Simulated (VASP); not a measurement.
# MgB: single point with PBEsol

The system is MgB.

```xyz
2
Lattice="2.9254 0.0000 0.0000 0.0000 2.9254 0.0000 0.0000 0.0000 2.9254" Properties=species:S:1:pos:R:3 pbc="T T T"
Mg    1.4627    1.4627    1.4627
B     0.0000    0.0000    0.0000
```

The cell comes from a database or a generator and needn't be the stable form of this composition.

The cell isn't the ideal one: Ga replaced by B, lengths x 0.913, strained and moved within the space group.

```yaml
Program: VASP 6.6.1
Task: single point
Functional: PBEsol
Potentials_or_basis: VASP PAW PBE potentials, release 64 (Mg, B)
Cutoff: 520 eV
k_mesh: 6 × 6 × 6
Occupations: gaussian, width 0.1 eV
Spin: no spin polarisation
Dipole_correction: no
Further_INCAR_settings: ALGO = Fast; EDIFF = 1e-06; NBANDS = 10
```

```
Pressure               : -4.3 GPa
Band gap on the k mesh : none (metal or under the smearing width)
```

Levels at points of the mesh, in eV from the Fermi level:
| k point | band 1 | band 2 | band 3 | band 4 | band 5 | band 6 | band 7 |
| --- | --- | --- | --- | --- | --- | --- | --- |
| (0.00, 0.00, 0.00) | -10.76 | 2.28 | 2.28 | 2.28 | 6.73 | 6.73 | 8.37 |
| (0.50, 0.00, 0.00) | -7.71 | -5.82 | 3.43 | 3.43 | 10.05 | 10.48 | 11.09 |
| (0.50, 0.50, 0.00) | -4.94 | -3.40 | -3.40 | 1.40 | 4.71 | 12.34 | 12.34 |
| (0.50, 0.50, 0.50) | -1.98 | -1.41 | -1.41 | -1.41 | 3.67 | 3.67 | 3.67 |

It took 2.7 s on 1 thread of Intel(R) Xeon(R) 6975P-C (Granite Rapids), with other jobs on the host, peak memory 0.13 GiB.

Caveat: the PAW data sets were made with another functional, which shifts forces and pressure a little.
